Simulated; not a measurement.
# Fe (P-1): reference runs

Reference runs on Fe: the cell as given and a disturbed copy, and energy against volume gives the equilibrium volume and stiffness.

Everything below comes from runs of the program. Logs are shortened: lines on timing, memory, paths and dates and some standing lists are left out, and cuts for length are marked.

## (1) Starting point

The typed cell holds 2 atoms: a = 2.415 Å, b = 2.647 Å, c = 4.273 Å, α = 89.96°, β = 89.90°, γ = 63.01°.

This isn't the form of Fe at room conditions, which is bcc.

## (2) Single point, PBEsol, collinear spin, ferromagnetic start

The input, input.yaml:

```yaml
crystal:
  lattice:
    - [2.4153734936, 0.0, 0.0]
    - [1.2012560615, 2.3586740141, 0.0]
    - [0.0072576999, -0.0001609533, 4.2730867543]
  atoms:
    - { symbol: Fe, position: [0.13699537, 0.22948466, 0.2499991], spin: 3.0 }
    - { symbol: Fe, position: [0.86300463, 0.77051534, 0.7500009], spin: 3.0 }
hamiltonian:
  xc: pbesol
  pseudopotentials: { kind: paw }
magnetization:
  spin_polarized: true
kpoints:
  mp_grid: { grid: [12, 11, 6] }
scf:
  occupations: { method: fermi_dirac, width: 0.05 }
output:
  forces: true
  stress: true
  eigenvalues: true
```

Potentials or basis: built-in PAW.

The run is started by

```console
dft run input.yaml --threads 2 --pin off --max-ram 5632MiB --backend cpu --events-out ev --progress --plain --runs-dir out
```

Log:

```text
Warning: RAYON_NUM_THREADS=2 ignored (pool sized by the plan → 2); use --threads N
Engine: dft, x86_64-unknown-linux-gnu
Pseudopotentials: kind: paw
Pseudopotential: Fe, paw, valence charge 16, recommended cutoff 420 eV (normal), Fe.paw
Functional definition: PBEsol
  exchange = pbesol_x
  correlation = pbesol_c
Crystal: 2 atoms, lattice volume = 24.344 Å³
Basis set: ecut = 420 eV, 467 PW (Γ), exchange–correlation on 36×36×60 points (8 copies of the dense FFT grid, shifted against one another)
Bands: 23, of which v1, the nominal top of the filled ones, is band 16 counted from 1 (15 counted from 0)
Symmetry: 2 space group operations
Space group: P-1 (ITA 2), of the structure as read, at distance tolerance 2.9e-5 Å
Magnetic group: BNS 2.4 (UNI 4), of the structure as read, at distance tolerance 2.9e-5 Å
k-points: 398 of 792
Non-local potential: Fe, projectors of the file, l = 0: 3, l = 1: 2, l = 2: 3, l = 3: 1
PAW form: soft (Blöchl's): semilocal exchange-correlation on the pseudo side does not see the compensation charge
PAW frozen core: Fe, regenerated for the run's functional, and the local potential with it (the file was generated under x = pbe(κ = 0.804, μ = 0.2195149727645171), c = pbe(β = 0.06672455060314922))
PAW one-centre angular grid: Fe, 590 points (default); XC on 64 Gauss nodes
Initial density: superposition of atomic densities (chi_scale 0.1, normalization cell)
Starting moments: Σ|m| = 6 μB on 2 of 2 sites
Initial wavefunctions: pseudopotential atomic-orbital guess
Functional: x = pbesol(κ = 0.804, μ = 0.12345679012345678), c = pbesol(β = 0.046)
SCF iter   1: F=—  HF=-8897.359262 eV  |F-HF|=—  |Δ(HF+E_count)|=         —  Δρ=1.08e-1 (↑1.08e-1 ↓4.32e-2)  dr2=2.56e0  dr2_m=6.21e-1  M=4.573 μB ∫|m|=4.627 μB  β_m=0.30  ethr=3.10e-3  ⟨swp⟩=4.7  Hψ=66983  notcnv=0
Mixer restart at iter 1: flushing history
preconditioner: auto → none  [metal: Δε(μ)=0.001 eV  Ē_g=8.184 eV  σ=0.050 eV  W_gap=0.00  n_scr=4 (ndim 8)  ℏωp=30.1 eV  f_vac=0.000  D(μ)=2.73/eV (n_scr^D=36)  sad-step TF]
SCF iter   2: F=—  HF=-8896.377579 eV  |F-HF|=—  |Δ(HF+E_count)|=   9.82e-1  Δρ=2.89e-2 (↑1.76e-2 ↓2.89e-2)  dr2=2.36e-1  dr2_m=5.47e-2  M=5.060 μB ∫|m|=5.136 μB  β_m=0.34  ethr=3.10e-3  ⟨swp⟩=2.9  Hψ=34186  notcnv=0  defer=1091
SCF iter   3: F=—  HF=-8896.653391 eV  |F-HF|=—  |Δ(HF+E_count)|=   2.76e-1  Δρ=1.79e-2 (↑1.79e-2 ↓1.46e-2)  dr2=1.47e-2  dr2_m=4.86e-2  M=5.173 μB ∫|m|=5.277 μB  β_m=0.57  ethr=7.36e-4  ⟨swp⟩=2.2  Hψ=25878  notcnv=0  defer=1092
SCF iter   4: F=—  HF=-8897.084648 eV  |F-HF|=—  |Δ(HF+E_count)|=   4.31e-1  Δρ=1.02e-2 (↑1.02e-2 ↓5.60e-3)  dr2=1.01e-2  dr2_m=1.09e-2  M=5.098 μB ∫|m|=5.236 μB  β_m=0.78  ethr=4.61e-5  ⟨swp⟩=2.7  Hψ=38001  notcnv=0  defer=1092
SCF iter   5: F=—  HF=-8897.225030 eV  |F-HF|=—  |Δ(HF+E_count)|=   1.40e-1  Δρ=6.81e-3 (↑6.81e-3 ↓1.90e-3)  dr2=1.19e-2  dr2_m=1.48e-3  M=5.045 μB ∫|m|=5.213 μB  β_m=0.75  ethr=3.17e-5  ⟨swp⟩=2.5  Hψ=34555  notcnv=0  defer=1082
SCF iter   6: F=—  HF=-8897.233445 eV  |F-HF|=—  |Δ(HF+E_count)|=   8.42e-3  Δρ=3.63e-4 (↑3.63e-4 ↓3.02e-4)  dr2=3.51e-5  dr2_m=8.41e-6  M=5.003 μB ∫|m|=5.180 μB  β_m=0.77  ethr=3.17e-5  ⟨swp⟩=2.4  Hψ=33108  notcnv=0  defer=1088
SCF iter   7: F=—  HF=-8897.233494 eV  |F-HF|=—  |Δ(HF+E_count)|=   4.95e-5  Δρ=1.29e-4 (↑1.29e-4 ↓8.10e-5)  dr2=4.83e-6  dr2_m=1.33e-6  M=5.004 μB ∫|m|=5.181 μB  β_m=0.89  ethr=1.10e-7  ⟨swp⟩=1.9  Hψ=25965  notcnv=0  defer=1088
SCF iter   8: F=—  HF=-8897.233504 eV  |F-HF|=—  |Δ(HF+E_count)|=   9.98e-6  Δρ=3.55e-5 (↑3.55e-5 ↓2.50e-5)  dr2=5.97e-7  dr2_m=8.01e-8  M=5.003 μB ∫|m|=5.181 μB  β_m=0.77  ethr=1.51e-8  ⟨swp⟩=2.2  Hψ=25815  notcnv=0  defer=1088
SCF iter   9: F=—  HF=-8897.233505 eV  |F-HF|=—  |Δ(HF+E_count)|=   5.42e-7  Δρ=1.25e-5 (↑9.01e-6 ↓1.25e-5)  dr2=1.17e-7  dr2_m=1.49e-8  M=5.002 μB ∫|m|=5.180 μB  β_m=0.61  ethr=1.87e-9  ⟨swp⟩=2.0  Hψ=24569  notcnv=0  defer=1088
SCF iter  10: F=-8897.233505 eV  HF=-8897.233505 eV  |F-HF|=1.15e-8  |Δ(HF+E_count)|=   2.24e-8  Δρ=8.02e-6 (↑5.30e-6 ↓8.02e-6)  dr2=1.81e-8  dr2_m=2.54e-9  M=5.002 μB ∫|m|=5.181 μB  ethr=3.13e-10  ⟨swp⟩=5.1  Hψ=67746  notcnv=0
SCF 1 converged in 10 iterations: F = -8897.233505 eV  dr2 = 1.81e-8
SCF converged after 10 iterations
Magnetization: 5.0024 μB (18.5012 up, 13.4988 down)
Absolute magnetization: 5.1805 μB (∫|ρ↑−ρ↓|, with the PAW one-centre terms)
Spin contamination: 0.0766 ħ² per cell (⟨S²⟩ above its minimum at these occupations)
Per-site moments (μB) at R_I (Å): [(2.5125085839757215, 0.99634156611), (2.5125085839757206, 0.99634156611)]
Free energy (F): -8897.233505 eV
Harris-Foulkes:  -8897.233505 eV  (|F-HF|=1.15e-8)
Internal energy: -8897.216330 eV  (E = F + TS)
E sigma→0 (E₀):  -8897.224917 eV
Entropy (-TS):   -0.017174 eV (-8.587 meV/atom)
Fermi energy:    17.088505 eV
--- Per-component energies (eV) ---
  E_band       = -467.270578
  E_kinetic    = 697.561212
  E_local      = -4310.635113  (includes V_loc(G=0)·N_el)
  E_nonlocal   = 443.574256
  E_hartree    = 1800.424695
  E_xc         = -232.500319
  E_vxc        = -300.546475  (∫ρ·V_xc dr)
  E_paw        = -2671.933542  (= ΣΔE_a)
  E_vpaw       = -598.064284  (= ΣTr[D̂ρ^β])
  E_aug_tail   = 0.001691  (compensation charges beyond the density's cutoff)
  E_ewald      = -4624.067613
  E_core_change = 0.358403  (= ΣΔE_core)
  E_smearing   = -0.017174  (= −TS)
  E_closure    = 0.000000  (closes the sum)
  Σ components = -8897.233505   (vs F -8897.233505, Δ=0.00e0)
--- Forces (eV/Å), atoms counted from 1 ---
  atom   1  Fe     0.02827409    -0.07212139    -0.00000847
  atom   2  Fe    -0.02827409     0.07212139     0.00000847
  max |Σ_I F_I| component: 0.00e0 eV/Å
--- Stress (GPa, compression-positive) ---
      -11.966084      -0.225787       0.063178
       -0.225814     -12.473424      -0.002333
        0.063171      -0.002334     -11.167334
  P = ⅓ Tr σ = -11.8689 GPa (-118.689 kbar)
--- Band table (eV; the first three rows and the last of 796) ---
  k-point 0 ↑: bands = ["-70.8606", "-70.8086", "-37.1674", "-36.9356", "-36.8690", "-36.8526", "-36.7884", "-36.7795", "8.6168", "12.2249", "14.1765", "14.2509", "14.9738", "14.9838", "15.3437", "15.3977", "15.8850", "16.1017", "16.5853", "16.6560", "22.6886", "34.9529", "39.1261"]
  k-point 1 ↑: bands = ["-70.8571", "-70.8121", "-37.1470", "-36.9331", "-36.8731", "-36.8721", "-36.7878", "-36.7801", "8.8672", "12.1333", "14.1746", "14.2330", "14.8827", "15.0964", "15.2651", "15.3241", "15.8054", "15.9884", "16.1640", "16.5491", "24.0135", "35.2508", "37.3358"]
  k-point 2 ↑: bands = ["-70.8476", "-70.8216", "-37.0912", "-36.9450", "-36.9062", "-36.8841", "-36.7862", "-36.7818", "9.5857", "11.6523", "14.1996", "14.2210", "14.6540", "14.6592", "15.1586", "15.1989", "15.4749", "16.1578", "16.2502", "16.2633", "26.8557", "33.8802", "36.1293"]
  k-point 397 ↓: bands = ["-67.8647", "-67.8376", "-34.3766", "-34.3290", "-34.1666", "-34.1105", "-34.0403", "-33.9912", "13.8766", "14.5389", "14.8837", "15.8621", "17.0071", "17.3623", "17.9568", "19.0101", "19.1738", "19.4888", "20.1078", "22.5436", "26.1464", "26.8649", "30.6302"]
```

Wall time 8.7 s (2 threads of Intel Xeon 6975P-C (Granite Rapids), shared host); peak memory 0.62 GiB.

Results:

| Property | Result |
| --- | --- |
| Free energy | -8897.2335 eV |
| Pressure | -11.9 GPa |
| Largest force | 0.077 eV/Å |
| Band gap on the k mesh | none (metal or under the smearing width) |
| Net moment | 5.00 μB per cell |
| Absolute moment | 5.18 μB per cell |
| Site moments | Fe +2.51 μB |

Forces in eV/Å, atoms in the order of the input:
```
Fe   0.028 -0.072  0.000
Fe  -0.028  0.072  0.000
```

Levels at points of the mesh, in eV from the Fermi level:
Spin up:
| k point | band 15 | band 16 | band 17 | band 18 | band 19 | band 20 | band 21 | band 22 |
| --- | --- | --- | --- | --- | --- | --- | --- | --- |
| (0.00, 0.00, 0.00) | -1.74 | -1.69 | -1.20 | -0.99 | -0.50 | -0.43 | 5.60 | 17.86 |
| (0.00, 0.00, -0.50) | -1.96 | -1.96 | -1.22 | -1.22 | -0.83 | -0.83 | 13.18 | 13.18 |
| (-0.50, 0.00, 0.00) | -1.79 | -0.68 | -0.36 | -0.33 | 1.43 | 4.13 | 8.72 | 9.25 |
| (-0.50, 0.00, -0.50) | -0.95 | -0.95 | -0.20 | -0.20 | 2.21 | 2.23 | 7.10 | 7.13 |
Spin down:
| k point | band 12 | band 13 | band 14 | band 15 | band 16 | band 17 |
| --- | --- | --- | --- | --- | --- | --- |
| (0.00, 0.00, 0.00) | -0.82 | -0.26 | 0.30 | 0.37 | 0.87 | 0.93 |
| (0.00, 0.00, -0.50) | -0.99 | -0.48 | -0.48 | 0.66 | 0.66 | 1.35 |
| (-0.50, 0.00, 0.00) | -0.78 | -0.13 | 0.24 | 0.28 | 2.07 | 2.20 |
| (-0.50, 0.00, -0.50) | -1.56 | 0.55 | 0.55 | 1.28 | 1.28 | 2.29 |

Caveat: the PAW data sets come from PBE, with cores solved anew for the run's functional, which leaves a small shift of forces and pressure.

## (3) Single point, PBEsol, collinear spin, ferromagnetic start (atoms moved at random, drawn with an rms of 0.05 Å)

Edit input.yaml of step 2 so:

```diff
@@ -6,4 +6,4 @@
   atoms:
-    - { symbol: Fe, position: [0.13699537, 0.22948466, 0.2499991], spin: 3.0 }
-    - { symbol: Fe, position: [0.86300463, 0.77051534, 0.7500009], spin: 3.0 }
+    - { symbol: Fe, position: [0.131239, 0.239002, 0.254766], spin: 3.0 }
+    - { symbol: Fe, position: [0.861374, 0.804319, 0.749047], spin: 3.0 }
 hamiltonian:
```

Potentials or basis: built-in PAW.

The run is started by

```console
dft run input.yaml --threads 2 --pin off --max-ram 5632MiB --backend cpu --events-out ev --progress --plain --runs-dir out
```

Run time: 8.9 s. Hardware: 2 threads of Intel Xeon 6975P-C (Granite Rapids), shared host; peak memory 0.63 GiB.

Results (log left out):

| Property | Result |
| --- | --- |
| Free energy | -8897.2320 eV |
| Pressure | -11.8 GPa |
| Largest force | 0.222 eV/Å |
| Band gap on the k mesh | none (metal or under the smearing width) |
| Net moment | 5.02 μB per cell |
| Absolute moment | 5.19 μB per cell |
| Site moments | Fe +2.52 μB |

Forces in eV/Å, atoms in the order of the input:
```
Fe  -0.057  0.057 -0.207
Fe   0.057 -0.057  0.207
```

Stress tensor (GPa, compression positive):
```
-11.85   0.75   0.10
  0.75 -12.22  -0.18
  0.10  -0.18 -11.22
```

Levels at points of the mesh, in eV from the Fermi level:
Spin up:
| k point | band 15 | band 16 | band 17 | band 18 | band 19 | band 20 | band 21 | band 22 |
| --- | --- | --- | --- | --- | --- | --- | --- | --- |
| (0.00, 0.00, 0.00) | -1.76 | -1.68 | -1.25 | -0.90 | -0.50 | -0.46 | 5.59 | 17.96 |
| (0.00, 0.00, -0.50) | -1.95 | -1.95 | -1.25 | -1.17 | -0.83 | -0.81 | 13.01 | 13.34 |
| (-0.50, 0.00, 0.00) | -1.78 | -0.58 | -0.36 | -0.33 | 1.40 | 4.16 | 8.68 | 9.22 |
| (-0.50, 0.00, -0.50) | -1.03 | -1.01 | -0.22 | -0.21 | 2.19 | 2.30 | 7.06 | 7.13 |
Spin down:
```
             k point  band 11  band 12  band 13  band 14  band 15  band 16  band 17  band 18
  (0.00, 0.00, 0.00)    -0.81    -0.76    -0.26     0.27     0.42     0.86     0.96     1.66
 (0.00, 0.00, -0.50)    -1.00    -0.92    -0.55    -0.46     0.67     0.67     1.34     1.43
 (-0.50, 0.00, 0.00)    -2.54    -0.77    -0.24     0.31     0.41     2.18     2.23     2.30
(-0.50, 0.00, -0.50)    -1.59    -1.50     0.58     0.67     1.12     1.17     2.30     2.31
```

Caveat: the PAW data sets come from PBE, with cores solved anew for the run's functional, which leaves a small shift of forces and pressure.

## (4) Single point, PBEsol, collinear spin, ferromagnetic start, 11.44 Å³/atom (volume scaled by 0.94)

The input, input.yaml:

```yaml
crystal:
  lattice:
    - [2.3660663217, 0.0, 0.0]
    - [1.1767337509, 2.3105242992, 0.0]
    - [0.007109542, -0.0001576676, 4.1858564258]
  atoms:
    - { symbol: Fe, position: [0.13699537, 0.22948466, 0.2499991], spin: 3.0 }
    - { symbol: Fe, position: [0.86300463, 0.77051534, 0.7500009], spin: 3.0 }
hamiltonian:
  xc: pbesol
  pseudopotentials: { kind: paw }
magnetization:
  spin_polarized: true
kpoints:
  mp_grid: { grid: [12, 11, 6] }
scf:
  occupations: { method: fermi_dirac, width: 0.05 }
output:
  forces: true
  stress: true
  eigenvalues: true
```

The run is started by

```console
dft run input.yaml --threads 2 --pin off --max-ram 5632MiB --backend cpu --events-out ev --progress --plain --runs-dir out
```

Run time: 9.4 s. Hardware: 2 threads of Intel Xeon 6975P-C (Granite Rapids), shared host; peak memory 0.61 GiB.

Results (log left out):

```yaml
Free_energy: -8897.3059 eV
Pressure: -3.5 GPa
Largest_force: 0.079 eV/Å
Band_gap_on_the_k_mesh: none (metal or under the smearing width)
Net_moment: 4.69 μB per cell
Absolute_moment: 4.84 μB per cell
Site_moments: Fe +2.35 μB
```

Caveat: the PAW data sets come from PBE, with cores solved anew for the run's functional, which leaves a small shift of forces and pressure.

[end of part 1 of 2]
